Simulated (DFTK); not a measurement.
# CaS (Oldhamite) under changes of volume

One of the cells (22.979 Å³/atom); the others are scaled copies at fixed shape and fractional positions:

```
Ca S
1.0
     0.00000    2.84300    2.84300
     2.84300    0.00000    2.84300
     2.84300    2.84300    0.00000
Ca S
1 1
Direct
  0.00000 0.00000 0.00000
  0.50000 0.50000 0.50000
```

* Program: DFTK 0.8.2
* Functional: PBEsol
* Potentials or basis: dojo.nc.sr.pbesol.v0_4_1.standard.upf (PBEsol)
* Cutoff: 1034 eV
* k mesh: 8 × 8 × 8
* Occupations: fermi-dirac, width 0.05 eV
* Spin: no spin polarisation

```tsv
volume (Å³/atom)	energy over the lowest point (meV/atom)	pressure (GPa)	gap on the mesh (eV)
21.600	4.43	2.2	2.07
22.060	0.28	0.7	2.13
22.519	0.00	-0.5	2.18
22.979	3.20	-1.7	2.23
23.439	9.54	-2.7	2.28
23.898	18.70	-3.7	2.32
24.358	?	?	?
```

Q: What does the run at 24.358 Å³/atom give?

A: Energy over the lowest point 30.39 meV/atom; pressure -4.5 GPa; gap on the mesh 2.36 eV.

Worked out: A Birch-Murnaghan fit of order 3 (a polynomial in V^(-2/3)) to the other rows has its minimum at 22.32 Å³/atom with B0 = V·E''(V) = 62 GPa and B' = 4.0. It gives 30.43 meV/atom at 24.358 Å³/atom, against the run's 30.39, and -dE/dV = -4.5 GPa, against -4.5. A straight line through the other rows of the gap, of slope 2.47 eV per unit of ln V, extrapolates to 2.37 eV, against the run's 2.36.

Energies are extrapolated to zero smearing.

A mesh can miss the band edges.

Time and hardware: 7 timed runs behind this (PBEsol single point; inputs of 2 atoms) needed 38 to 44 s of wall time each (median 40 s), on one thread of Intel Xeon 6975P-C (Granite Rapids). Launch command: `julia --threads=1 run.jl`. The hosts were shared with other jobs.
